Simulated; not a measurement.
## Point defect: Se on a W site in WSe₂

Method: DFT PBE, scalar-relativistic, plane waves, PAW. Run with 420 eV cutoff, 2×2×2 k-mesh, Gaussian smearing of 0.01 eV, collinear spin in charge +1, -1 alone.

Host crystal, relaxed:

```cif
data_structure
_symmetry_space_group_name_H-M 'P 1'
_symmetry_Int_Tables_number 1
_cell_length_a 3.3210
_cell_length_b 3.3210
_cell_length_c 15.0438
_cell_angle_alpha 90.000
_cell_angle_beta 90.000
_cell_angle_gamma 120.000
_cell_volume 143.69
loop_
_atom_site_label
_atom_site_type_symbol
_atom_site_fract_x
_atom_site_fract_y
_atom_site_fract_z
_atom_site_occupancy
W1 W 0.66667 0.33333 0.75000 1
W2 W 0.33333 0.66667 0.25000 1
Se1 Se 0.33333 0.66667 0.86154 1
Se2 Se 0.66667 0.33333 0.36154 1
Se3 Se 0.33333 0.66667 0.63846 1
Se4 Se 0.66667 0.33333 0.13846 1
```

Supercell of 42 atoms, rows in host cell vectors: 2 -1 0; -3 -2 0; 0 0 -1. Atoms relax at the host's cell, keeping the symmetry that the supercell leaves at the site. The cell is small, so energies carry finite-size errors of tenths of an eV. The host's Kohn–Sham gap is 1.45 eV. Atoms are taken from and returned to the elements' standard states. Charged cells are corrected for image charges with the computed static dielectric tensor (mean 10.3) and aligned with the host's potential at far atoms (alignment terms reach 0.20 eV; the program doubts the alignment in some charges, where it is up to 0.17 eV). No band-filling term is added, and the Fermi level counts from the host's valence band top.

Spin-orbit coupling is left out, which matters for the bands and energies of heavy elements.

Defect: Se on a W site set at (0.667, 0.333, 0.750) of the host cell. Before relaxation its nearest neighbours are 6 Se at 2.55 Å.

| charge | E_f at the valence band top (eV) | over the neutral state (eV) | moment (μB) | largest move (Å) | atoms near the site |
| --- | --- | --- | --- | --- | --- |
| +1 | 4.99 | -0.18 | 0.54 | 0.14 | 6 Se at 2.61 Å |
| 0 | 5.17 | 0.00 | 0.00 | 0.13 | 6 Se at 2.61 Å |
| -1 | 6.05 | 0.88 | 0.50 | 0.13 | 6 Se at 2.61 Å |

Among the charges computed the stable one is +1 at the valence band top, changing to 0 at 0.18 eV, changing to -1 at 0.88 eV. In charge +1, -1 the cell has partly filled bands: a level of the defect may be part filled, the carrier may sit in the host's bands, or levels may cross between the k points, so transitions that involve it are doubtful. Fractional moments come from partly filled bands of the small cell.

Cost: 4 runs of about 99 core-minutes in all, on Arm Neoverse V2 (shared hosts).